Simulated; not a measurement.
A run on NiO$_{2}$ that went wrong

Someone meant to compute NiO$_{2}$ with PBEsol, plane waves and PAW and wrote this input.

```yaml
crystal:
  lattice:
    - [2.4377, -1.40705, 0.0]
    - [2.4377, 1.40705, 0.0]
    - [-1.60732, 0.0, 4.52531]
  atoms:
    - { symbol: Ni, position: [0.0, 0.0, 0.0] }
    - { symbol: O, position: [0.262, 0.262, 0.769] }
basis:
  ecutwfc: 420
kpoints:
  mp_grid: { grid: [12, 12, 6] }
hamiltonian:
  xc: pbesol
scf:
  occupations: { method: fixed }
output:
  forces: true
  stress: true
  eigenvalues: true
```

Command:

```bash
dft run input.yaml --threads 1 --pin off --max-ram 2560MiB --backend cpu --events-out ev --progress --plain --runs-dir out
```

From the log (HF is the Harris–Foulkes energy, dr2 the density residual in eV):

```text
Crystal: 2 atoms, lattice volume = 31.043 Å³
Basis set: ecut = 420 eV, 613 PW (Γ), exchange–correlation on 40×40×72 points (8 copies of the dense FFT grid, shifted against one another)
Bands: 16, of which v1, the nominal top of the filled ones, is band 12 counted from 1 (11 counted from 0)
Symmetry: 2 space group operations
Space group: Cm (ITA 8), of the structure as read, at distance tolerance 3.1e-5 Å
k-points: 242 of 864 (time reversal used)
PAW frozen core: Ni, regenerated for the run's functional, and the local potential with it (the file was generated under x = pbe(κ = 0.804, μ = 0.2195), c = pbe(β = 0.0667))
PAW frozen core: O, regenerated for the run's functional, and the local potential with it (the file was generated under x = pbe(κ = 0.804, μ = 0.2195), c = pbe(β = 0.0667))
Initial density: superposition of atomic densities, corrected by the library's trained network
SCF iter   1: HF=-6363.205843 eV  Δρ=3.38e-2  dr2=2.32e-1
SCF iter   2: HF=-6363.313581 eV  Δρ=7.55e-2  dr2=1.26e0  recentre
SCF iter   3: HF=-6363.178584 eV  Δρ=2.28e-2  dr2=1.19e-1
SCF iter   4: HF=-6363.166389 eV  Δρ=4.12e-3  dr2=1.82e-3
SCF iter   5: HF=-6363.166051 eV  Δρ=9.25e-4  dr2=2.10e-4
SCF iter   6: HF=-6363.166029 eV  Δρ=3.90e-4  dr2=3.65e-5
SCF iter   7: HF=-6363.166023 eV  Δρ=4.83e-5  dr2=2.66e-7
SCF iter   8: F=-6363.166023 eV  HF=-6363.166023 eV  Δρ=1.10e-5  dr2=1.69e-8
SCF 1 converged in 8 iterations: F = -6363.166023 eV  dr2 = 1.69e-8
SCF converged after 8 iterations
Free energy (F): -6363.166023 eV
E sigma→0 (E₀):  -6363.166023 eV
Fermi energy:    6.226109 eV
--- Forces (eV/Å), atoms counted from 1 ---
  atom   1  Ni     0.09651704     0.00000000    -3.04345627
  atom   2  O     -0.09650381    -0.00000000     3.04350132
--- Stress (GPa, compression-positive) ---
      -16.670917      -0.000000       0.509564
       -0.000000     -16.473186       0.000000
        0.509558       0.000000     -19.992377
  P = ⅓ Tr σ = -17.7122 GPa (-177.122 kbar)
```

Problem. The run converged, but its numbers aren't those of the intended crystal and state. Why?

Solution. The fault is an atom left out of the cell, with fixed occupations. The atom list is one short of the formula. What is left is another system, which needn't have the even electron count and the gap that fixed occupations assume. The cure is the whole cell.

Fix:

```diff
 crystal:
   atoms:
+    - { symbol: O, position: [0.738, 0.738, 0.231] }
 scf:
-  occupations: { method: fixed }
+  occupations: { method: gaussian, width: 0.02 }
```

The mended run converges, with a pressure of -17.37 GPa, a largest force of 2.117 eV/Å, a gap on the mesh of 0.68 eV. The faulty run also carried warnings: band overlap at count; metallic iterate.

Time of the mended run: 11 s on 1 thread of Oxide Virtual Turin-like Processor (Zen 5), with other jobs on the host, peak memory 0.45 GiB.